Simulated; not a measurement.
SiO2:

```
Si O
1.0
    -5.10850    3.97895    2.47825
     5.10850   -3.97895    2.47825
     5.10850    3.97895   -2.47825
Si O
4 8
Direct
  0.14340 0.89817 0.04157
  0.85660 0.10183 0.95843
  0.14340 0.60183 0.74523
  0.85660 0.39817 0.25477
  0.90569 0.90569 0.00000
  0.90569 0.40569 0.50000
  0.03390 0.70843 0.82547
  0.88296 0.20843 0.17453
  0.12464 0.73590 0.23008
  0.50582 0.89456 0.76992
  0.12464 0.39456 0.88874
  0.50582 0.23590 0.11126
```

* Program: an electronic-structure code
* Task: relaxation of cell and atoms
* Functional: PBE
* Potentials or basis: built-in PAW
* Cutoff: 420 eV (not typed: the program's choice for these potentials)
* k mesh: 6 × 6 × 6
* Occupations: fermi-dirac, width 0.05 eV
* Spin: no spin polarisation

At the start: volume 16.79 Å³/atom.

Q: How do energy, volume and symmetry change on relaxing?

A: It ends after 15 steps and the volume is 18.40 Å³/atom (+9.6 %); space group Ima2 (No. 46, to 0.05 Å).

The path:
```csv
step,energy change (eV),largest force (eV/Å),volume (Å³)
1,0.0000,0.4097,201.50
2,-0.0399,0.2444,204.58
3,-0.0690,0.1934,210.30
4,-0.0870,0.0495,214.08
5,-0.0852,0.0507,215.53
6,-0.0869,0.0084,215.15
7,-0.1533,0.0078,215.15
8,-0.1565,0.0138,219.08
9,-0.1547,0.0036,219.83
10,-0.1723,0.0037,219.83
11,-0.1716,0.0029,220.61
12,-0.1715,0.0233,220.71
13,-0.1714,0.0179,220.76
14,-0.1714,0.0002,220.75
15,-0.1744,0.0005,220.75
```

Final structure:
```
CELL_PARAMETERS angstrom
-4.97116 4.30380 2.57943
4.97116 -4.30380 2.57943
4.97116 4.30380 -2.57943
ATOMIC_POSITIONS crystal
Si 0.14944 0.90683 0.05698
Si 0.84985 0.09245 0.94302
Si 0.14944 0.59245 0.74261
Si 0.84985 0.40683 0.25739
O 0.94044 0.94044 0.00000
O 0.94044 0.44044 0.50000
O 0.07486 0.72717 0.84769
O 0.87947 0.22717 0.15231
O 0.07426 0.72911 0.22568
O 0.50343 0.84858 0.77432
O 0.07426 0.34858 0.84515
O 0.50343 0.22911 0.15485
```

Caveat: the plane-wave basis is chosen anew once the cell has moved, so the energies of steps on either side of that aren't comparable; the pressure holds a Pulay correction of +0.4 GPa for the finite cutoff.

The PBE cell relaxation behind this (12 atoms in its input) took 3.2 min on 4 threads of Arm Neoverse V1, with a peak memory of 0.75 GiB. The command was `dft run input.yaml --threads 4 --pin off --max-ram 11264MiB --backend cpu --events-out ev --progress --plain --runs-dir out`. The host was shared with other jobs. The program was a development build.
